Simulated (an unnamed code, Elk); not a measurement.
# Core-level binding energy of Pd in HgPd

```yaml
crystal:
  lattice:
    - [0.00000, 3.02600, 3.70200]
    - [3.02600, 0.00000, 3.70200]
    - [3.02600, 3.02600, 0.00000]
  atoms:
    - { symbol: Hg, position: [0.00000, 0.00000, 0.00000] }
    - { symbol: Hg, position: [0.50000, 0.50000, 0.50000] }
    - { symbol: Pd, position: [0.25000, 0.25000, 0.25000] }
    - { symbol: Pd, position: [0.75000, 0.75000, 0.75000] }
```

The cell is entry 9004221 of the Crystallography Open Database, unrelaxed.

Computed with Elk 11.2.3 (with local patches); functional PBE, scalar-relativistic. Settings: a Γ-centred 7×7×7 k mesh, Fermi–Dirac smearing of 0.082 eV, R·Kmax = 7, lmax = 8, sphere radii Hg 2.63, Pd 2.44 bohr, no spin polarisation. Methods: all-electron APW+lo with Dirac cores.

Spin–orbit coupling is left out of the bands (the Dirac cores keep it), which matters for the heavy atoms. Elk's basis wasn't converged run by run.

Part or all of an electron is taken from a core state of atom 3 (Pd) and put into the lowest empty bands, so the cell stays neutral. The hole repeats at 4.3 Å and is shared by both spins, which makes its energy higher than that of a spin-polarised hole, most of all for deep s shells.

PAW puts the pressure of this cell at 8.26 GPa.

| hole | ground-state level below the Fermi level (eV) | ΔE per electron (eV) | level below the new Fermi level (eV) | valence charge drawn into the sphere (e) |
| --- | --- | --- | --- | --- |
| 0.25 in 2p3/2 | 3109.98 | 3123.14 | 3136.94 | ? |
| 0.50 in 2p3/2 | 3109.98 | 3136.68 | 3164.11 | ? |
| 1.00 in 2p3/2 | 3109.98 | 3163.93 | 3219.01 | 0.973 |

**Question.** What belongs in the row "0.25 in 2p3/2", column "valence charge drawn into the sphere (e)"?

**Answer.** 0.266.

**Question.** Give the missing entry: row "0.50 in 2p3/2", column "valence charge drawn into the sphere (e)".

**Answer.** 0.519.

**Question.** Which two entries should agree by Slater's transition-state argument, and do they?

**Answer.** The level at half a hole and the energy of the whole hole: 3164.11 against 3163.93 eV, a difference of 0.17 eV. The whole hole costs 54.0 eV more than the depth of the ground-state level.

**Question.** What does the unnamed code give on PAW files with a hole dataset, in the same cell and mesh (cutoff 420 eV, files made under PBE, valence with spin)?

**Answer.** 2p 3214.69 eV. For p, d and f shells these are weighted means of the spin–orbit lines, which lie above the line of higher j. The two programs treat the hole's spin and the core's relativity in different ways, so their absolute values needn't agree.

The d density of states in the atom's sphere (states/eV, from each run's Fermi level), which dipole absorption from the hole's shell reaches:

```csv
E (eV),ground state,whole hole
-1.0,0.803,0.079
-0.5,0.302,0.105
0.0,0.246,0.112
0.5,0.296,0.093
1.0,0.273,0.076
1.5,0.195,0.062
2.0,0.140,0.057
2.5,0.126,0.054
3.0,0.118,0.051
3.5,0.102,0.051
4.0,0.094,0.067
4.5,0.106,0.060
5.0,0.106,0.038
5.5,0.069,0.036
6.0,0.049,0.046
6.5,0.060,0.058
7.0,0.074,0.061
7.5,0.085,0.050
8.0,0.074,0.049
8.5,0.066,0.055
9.0,0.071,0.062
9.5,0.075,0.074
```

Wall time of the runs with 4 atoms in the input: unnamed code, 24 s. They ran on one thread of Intel Xeon Platinum 8259CL (Skylake/Cascade Lake). The times give a sense of scale. The hosts were shared, so the times are rough. The unnamed code was a development build.
